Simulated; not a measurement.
## Convergence of TaO$_{2}$ with the k-point mesh

These are results of DFT PBEsol, scalar-relativistic, plane waves, PAW, not measurements.

```xyz
6
Lattice="5.0216 -0.0066 0.0220 -0.0066 4.9493 -0.0347 0.0126 -0.0199 2.8943" Properties=species:S:1:pos:R:3 pbc="T T T"
Ta   -0.0610    0.0352    1.4525
Ta    2.5308    2.3987    0.0874
O     3.6220    1.4661    1.4926
O     1.4265    3.4261    1.4174
O     1.0710    1.0562   -0.0819
O     3.9003    3.7592    0.0903
```

- plane-wave cutoff: 420 eV
- occupation rule: Gaussian smearing, 0.1 eV
- spin treatment: unpolarised

The atoms are held and the k-point mesh is swept. Energies are extrapolated to zero smearing and count from the reference run, 6×6×10. The cell was strained and its atoms displaced at random, so that forces don't vanish. The meshes are Γ-centred. Spin–orbit coupling is left out. Pressure is positive in compression.

Times are rough; the reference took 33 s on 1 thread of Oxide Virtual Turin-like Processor (Zen 5), with other jobs on the host, peak memory 0.58 GiB.

Task: Tried: 1×1×1, 2×2×2, 2×2×4, 4×4×4, 4×4×6, 4×4×8, 6×6×10. From which k-point mesh on does the energy per atom stay within 100, 10 and 1 meV of the reference?

Result: 2×2×4 for 100 meV, 4×4×6 for 10 meV, 4×4×8 for 1 meV. The reference itself isn't shown to be converged. At 4×4×6, where the energy is within 10 meV, force components still miss by up to 0.231 eV/Å, where the largest force is 2.611 eV/Å.

```
  mesh  ΔE (meV/atom) P (GPa) largest change of a force component (eV/Å) irreducible points wall time (s)
 1×1×1           1061    10.65                                       3.870                   1            1.4
 2×2×2           -107    -6.87                                       0.574                   8              2
 2×2×4           3.30    -4.81                                       0.354                  12            2.5
 4×4×4           18.4    -4.66                                       0.404                  36            7.5
 4×4×6           5.07    -4.27                                       0.231                  52            6.8
 4×4×8          -0.01    -4.60                                       0.189                  68            8.9
6×6×10           0.00    -4.54                                       0.000                 184             33
```